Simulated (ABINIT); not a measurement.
# SiO2: single point with PBE

SiO2:

```
CELL_PARAMETERS angstrom
4.91656 0.00000 0.00000
-2.45828 4.25786 0.00000
0.00000 0.00000 5.43163
ATOMIC_POSITIONS crystal
Si 0.46880 0.00000 0.66667
Si 0.53120 0.53120 0.00000
Si 0.00000 0.46880 0.33333
O 0.73144 0.14454 0.45218
O 0.85546 0.58690 0.11885
O 0.41310 0.26856 0.78551
O 0.26856 0.41310 0.21449
O 0.58690 0.85546 0.88115
O 0.14454 0.73144 0.54782
```

The cell comes from a database or a generator and needn't be the stable form of this composition.

| Item | Value |
| --- | --- |
| Program | ABINIT 10.8.3 (patched build) |
| Task | single point |
| Functional | PBE |
| Potentials or basis | JTH PAW PBE v2.0 |
| Cutoff | 626 eV |
| k mesh | 6 × 6 × 5 |
| Occupations | fermi-dirac, width 0.05 eV |
| Spin | no spin polarisation |

| Quantity | Value |
| --- | --- |
| Pressure | 3.6 GPa |
| Largest force | 0.144 eV/Å |
| Band gap on the k mesh | 5.93 eV, indirect (least direct gap 6.23 eV) |

Forces in eV/Å, atoms in the order of the input:
```
Si   0.037  0.000  0.000
Si  -0.018 -0.032  0.000
Si  -0.018  0.032  0.000
O    0.077 -0.093 -0.078
O    0.042  0.113 -0.078
O   -0.119 -0.020 -0.078
O    0.042 -0.113  0.078
O    0.077  0.093  0.078
O   -0.119  0.020  0.078
```

Stress tensor (GPa, compression positive):
```
3.65 0.00 0.00
0.00 3.65 0.00
0.00 0.00 3.45
```

Levels at points of the mesh, in eV from the valence-band top:
| k point | band 20 | band 21 | band 22 | band 23 | band 24 | band 25 | band 26 | band 27 | band 28 | band 29 |
| --- | --- | --- | --- | --- | --- | --- | --- | --- | --- | --- |
| (0.00, 0.00, 0.00) | -1.00 | -1.00 | -0.68 | -0.30 | -0.30 | 5.93 | 9.29 | 9.29 | 9.74 | 9.74 |
| (0.50, 0.00, 0.00) | -1.09 | -1.01 | -0.76 | -0.27 | -0.03 | 8.19 | 8.95 | 9.65 | 9.70 | 10.55 |

Wall time 2.9 min on 1 thread of Intel(R) Xeon(R) Platinum 8488C (Sapphire Rapids), with other jobs on the host, peak memory 0.23 GiB.

Caveat: an odd mesh through Γ misses points on the zone boundary, where band edges often lie; the atomic spheres overlap. PBE gaps usually lie below the measured ones, often by a third to a half.
